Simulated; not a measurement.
ZrO2:

```xyz
12
Lattice="5.1487 0.0000 0.0000 0.0000 5.2023 0.0000 -0.8478 0.0000 5.2552" Properties=species:S:1:pos:R:3 pbc="T T T"
Zr    0.8210    2.3946    3.7259
Zr    3.0560    4.9958    4.1568
Zr    3.4799    2.8077    1.5293
Zr    1.2449    0.2065    1.0983
O    -0.3601    0.8766    4.4474
O     4.2372    3.4777    3.4353
O     4.6611    4.3257    0.8077
O     0.0637    1.7246    1.8199
O     1.4816    3.8710    5.1459
O     2.3954    1.2699    2.7369
O     2.8193    1.3313    0.1093
O     1.9055    3.9324    2.5183
```

```yaml
Program: an electronic-structure code
Task: relaxation of cell and atoms
Functional: BLYP
Potentials_or_basis: built-in PAW
Cutoff: "420 eV (not typed: the program's choice for these potentials)"
k_mesh: 5 × 5 × 5
Occupations: fermi-dirac, width 0.05 eV
Spin: no spin polarisation
```

At the start: volume 11.73 Å³/atom.

**Question.** Where does the relaxation end?

**Answer.** It ends after 10 steps and the volume is 12.38 Å³/atom (+5.5 %); space group P2_1/c (No. 14, to 0.05 Å).

Step by step:
| step | energy change (eV) | largest force (eV/Å) | volume (Å³) |
| --- | --- | --- | --- |
| 1 | 0.0000 | 0.1564 | 140.76 |
| 2 | -0.1793 | 0.1201 | 149.44 |
| 3 | -0.2028 | 0.1050 | 147.86 |
| 4 | -0.2034 | 0.1553 | 148.06 |
| 5 | -0.2093 | 0.0867 | 147.65 |
| 6 | -0.2118 | 0.0363 | 148.16 |
| 7 | -0.2124 | 0.0025 | 148.12 |
| 8 | -0.2605 | 0.0038 | 148.12 |
| 9 | -0.2592 | 0.0076 | 148.53 |
| 10 | -0.2615 | 0.0078 | 148.53 |

Final structure:
```
Zr O
1.0
     5.24441    0.00000   -0.02225
     0.00000    5.27182    0.00000
    -0.88623    0.00000    5.37601
Zr O
4 8
Direct
  0.27432 0.45697 0.71052
  0.72568 0.95697 0.78948
  0.72568 0.54303 0.28948
  0.27432 0.04303 0.21052
  0.06224 0.17997 0.85552
  0.93776 0.67997 0.64448
  0.93776 0.82003 0.14448
  0.06224 0.32003 0.35552
  0.45286 0.74395 0.97191
  0.54714 0.24395 0.52809
  0.54714 0.25605 0.02809
  0.45286 0.75605 0.47191
```

Caveat: the plane-wave basis is chosen anew once the cell has moved, so the energies of steps on either side of that aren't comparable; the pressure holds a Pulay correction of +0.8 GPa for the finite cutoff; the PAW data sets come from PBE, with cores solved anew for the run's functional, which leaves a small shift of forces and pressure.

Time and hardware: the BLYP cell relaxation behind this (12 atoms in its input) needed 81 s of wall time on 4 threads of AMD EPYC 7R43 (Zen 3), with a peak memory of 0.75 GiB. Launch command: `dft run input.yaml --threads 4 --pin off --max-ram 11264MiB --backend cpu --events-out ev --progress --plain --runs-dir out`. The host was shared, and the program was a development build.
